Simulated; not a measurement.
Straining ZnCu₂

The calculation used DFT PBE, scalar-relativistic, plane waves, PAW. Settings: 420 eV cutoff, 18×18×8 k-mesh, Gaussian smearing of 0.10 eV, no spin polarisation.

Reference structure (relaxed):

```yaml
crystal:
  lattice:
    - [2.63297, 0.00000, 0.00000]
    - [-1.31648, 2.28022, 0.00000]
    - [0.00000, 0.00000, 6.34935]
  atoms:
    - { symbol: Zn, position: [0.00000, 0.00000, 0.00000] }
    - { symbol: Cu, position: [0.33333, 0.66667, 0.66235] }
    - { symbol: Cu, position: [0.66667, 0.33333, 0.33765] }
```

Deformation: biaxial strain in the a-b plane, with the length and tilt of c and the atoms relaxed, all within the symmetry that the strain leaves. Energies are extrapolated to zero smearing. Stress is positive in compression, on the Cartesian axes of the cell above.

| strain (%) | ΔE (meV/atom) | a (Å) | b (Å) | c (Å) | σxx (GPa) | σyy (GPa) | σzz (GPa) |
| --- | --- | --- | --- | --- | --- | --- | --- |
| -4.5 | 43.0 | 2.514 | 2.514 | 6.562 | 13.58 | 13.58 | 0.02 |
| -3.0 | ? | 2.554 | 2.554 | ? | ? | ? | ? |
| -1.5 | 4.4 | 2.593 | 2.593 | 6.420 | 3.68 | 3.68 | -0.01 |
| +0.0 | 0.0 | 2.633 | 2.633 | 6.349 | 0.00 | 0.00 | 0.00 |
| +1.5 | 3.8 | 2.672 | 2.672 | 6.278 | -2.93 | -2.93 | 0.02 |
| +3.0 | 13.6 | 2.712 | 2.712 | 6.201 | -5.14 | -5.14 | 0.03 |
| +4.5 | ? | 2.751 | 2.751 | ? | ? | ? | ? |

Question: Fill in the row at -3.0 %.

Answer: ΔE 17.9 meV/atom; c 6.493 Å; σxx 8.06 GPa; σyy 8.06 GPa; σzz -0.01 GPa.

Question: Fill in the row at +4.5 %.

Answer: ΔE 28.1 meV/atom; c 6.125 Å; σxx -6.82 GPa; σyy -6.82 GPa; σzz 0.03 GPa.

Wall time of the runs with 3 atoms in the input, where recorded: PBE single point, 13 s; PBE cell relaxation (6 runs), 53 to 61 s each. They ran on one thread (processor not recorded). The times give a sense of scale, and aren't a controlled comparison. The program was a development build.
